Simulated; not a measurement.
**MoGe₂: strain energy, fitted**

MoGe₂, I4/mmm, a = 3.337 Å, c = 8.287 Å. The structure is a Materials Project entry; whether it is the stable form wasn't checked. The program: PBE, PAW, 420 eV, Γ-centred 10×10×4 mesh on 6 atoms, Gaussian smearing 0.10 eV; no spin polarisation. Series: equal strain along all axes, cell held, atoms relaxed; x is the strain in per cent. y is the free energy over the unstrained cell, V0 = 15.377 Å³/atom.

```tsv
x (%)	y (meV/atom)
-4.5	?
-3.0	70.23
-1.5	16.56
0.0	0.00
1.5	14.74
3.0	55.74
4.5	118.53
```

Task: Fit y = c2 x² + c3 x³ to the other rows, turn c2 into a modulus, and predict the missing energy.

Result: Least squares on the rows shown. y = 7.0131 x² − 0.25933 x³. In eV per unit strain² c2 is 70.13; the stiffness is B for this strain (E = 9/2 B V0 ε², shape held): 2 × 70.13 × 160.2 / (9 × 15.377) = 162 GPa. At x = -4.5 the fit asked for gives 165.65 meV/atom. The run gave 167.55 meV/atom, so the fit is 1.90 meV/atom too low, 1.1 % of the span of the series, against an rms of 0.21 meV/atom on the fitted rows. The row lies outside the fitted range. With a term in x⁴ added, a fit to the same known rows predicts 167.45 meV/atom, so most of the miss is curvature that the known rows already hold.

Wall time of the runs with 6 atoms in the input, where recorded: PBE single point, 25 s; PBE relaxation (6 runs), 71 s to 2.1 min each. They ran on one thread (processor not recorded). Each time covers all that its run computed. The program was a development build.
